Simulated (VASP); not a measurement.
The system is MgCu2.

```
Mg Cu
1.0
     0.00000    3.52990    3.52990
     3.52990    0.00000    3.52990
     3.52990    3.52990    0.00000
Mg Cu
2 4
Direct
  0.50000 0.50000 0.50000
  0.75000 0.75000 0.75000
  0.12500 0.12500 0.12500
  0.62500 0.12500 0.12500
  0.12500 0.12500 0.62500
  0.12500 0.62500 0.12500
```

| Item | Value |
| --- | --- |
| Program | VASP 6.6.1 |
| Task | relaxation of cell and atoms |
| Functional | LDA |
| Potentials or basis | VASP PAW LDA potentials, release 64 (Mg, Cu) |
| Cutoff | 600 eV |
| k mesh | 10 × 10 × 10 |
| Occupations | gaussian, width 0.1 eV |
| Spin | no spin polarisation |

At the start: pressure -9.0 GPa; volume 14.66 Å³/atom.

Problem. How do energy, volume and symmetry change on relaxing?

Solution. Over 3 steps the energy falls by 41.9 meV/atom and the volume is 13.30 Å³/atom (-9.3 %); space group Fd-3m (No. 227, to 0.05 Å).

Step by step:
| step | energy change (eV) | largest force (eV/Å) | pressure (GPa) | volume (Å³) |
| --- | --- | --- | --- | --- |
| 1 | 0.0000 | 0.0000 | -9.00 | 87.97 |
| 2 | -0.2343 | 0.0000 | 2.94 | 77.89 |
| 3 | -0.2513 | 0.0000 | 0.01 | 79.78 |

Final structure:
```
Mg Cu
1.0
     0.00000    3.41678    3.41678
     3.41678    0.00000    3.41678
     3.41678    3.41678    0.00000
Mg Cu
2 4
Direct
  0.50000 0.50000 0.50000
  0.75000 0.75000 0.75000
  0.12500 0.12500 0.12500
  0.62500 0.12500 0.12500
  0.12500 0.12500 0.62500
  0.12500 0.62500 0.12500
```

Time and hardware: the LDA cell relaxation behind this (6 atoms in its input) took 3.1 min (wall time) on one MPI rank of Intel Xeon 6975P-C (Granite Rapids). Launch command: `mpirun -np 1 vasp_std > vasp.out`. The host was shared with other jobs.
